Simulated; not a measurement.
## Mg2SnO4: field gradients at two levels of theory

Cell: a Materials Project structure (computed, not necessarily an observed phase), taken as it stands.

Space group Imma (No. 74); a = 6.0441, b = 6.2228, c = 8.6045 Å.

| site | Wyckoff | site symmetry | x | y | z |
| --- | --- | --- | --- | --- | --- |
| Mg1 | 4e | mm2 | 0.5000 | 0.7500 | 0.3618 |
| Mg3 | 4c | .2/m. | 0.7500 | 0.2500 | 0.2500 |
| Sn | 4b | 2/m.. | 0.5000 | 0.0000 | 0.0000 |
| O7 | 8i | .m. | 0.7663 | 0.2500 | 0.4966 |
| O8 | 8h | m.. | 0.0000 | 0.4816 | 0.2641 |

One atom of each set is listed; the run and its k-mesh use a cell of 14 atoms with edges of 6.11, 6.11, 6.11 Å.

First run. Computed with an electronic-structure code: DFT, PBE, plane waves and PAW, scalar-relativistic, 420 eV cutoff, Γ-centred 6×6×6 k-points, Fermi–Dirac smearing 0.02 eV.

```
site  V_zz (10²¹ V/m²)     η
 Mg1             -0.56  0.77
 Mg3              0.89  0.24
  Sn            -10.96  0.53
  O7             -5.00  0.46
  O8              6.17  0.34
```

Second run. The same atoms and settings, except that the functional is r2SCAN and the cutoff is 500 eV.

Q: What does the second run give?

A: 

```tsv
site	V_zz	η	change of V_zz
Mg1	-0.60	0.77	-0.04
Mg3	0.90	0.20	+0.01
Sn	-11.06	0.50	-0.10
O7	-4.99	0.47	+0.01
O8	6.16	0.32	-0.01
```

The largest change of V_zz is on Sn, from -10.96 to -11.06. In per cent, |V_zz| changes by 0 to +8 on Mg, +1 on Sn, 0 on O (all sites that start above 0.5). Isomer shifts (Sn against SnO₂, from the density at the nucleus and a line fitted to measured compounds for each functional; the lines scatter by about 0.1 mm/s, so smaller changes between functionals mean little): Sn 0.16 → 0.18 mm/s.

Without spin–orbit coupling (the program notes it for Sn) the gradients can shift by some per cent, and by up to a factor of two, as the program warns.
For the first run: At this cell the PBE pressure is 5 GPa, so with PBE the cell would grow if it were relaxed. The entry's cell may itself be off. The largest force is 0.3 eV/Å, so the atoms aren't at the calculated equilibrium and relaxing them would move these values.
For the second run: With these PAW files V_zz is typically within 2 to 3 % of all-electron values, but misses above 10 % occur on Sn.

Of two timed runs behind this (inputs of 14 atoms), the shorter took 21 s of wall time and the longer 38 s, on one thread of Intel Xeon 6975P-C (Granite Rapids). Launch command: `dft run input.yaml --threads 1 --pin off --max-ram 2560MiB --backend cpu --events-out ev --progress --plain --runs-dir out`. The hosts were shared, so the times are rough. The program was a development build.
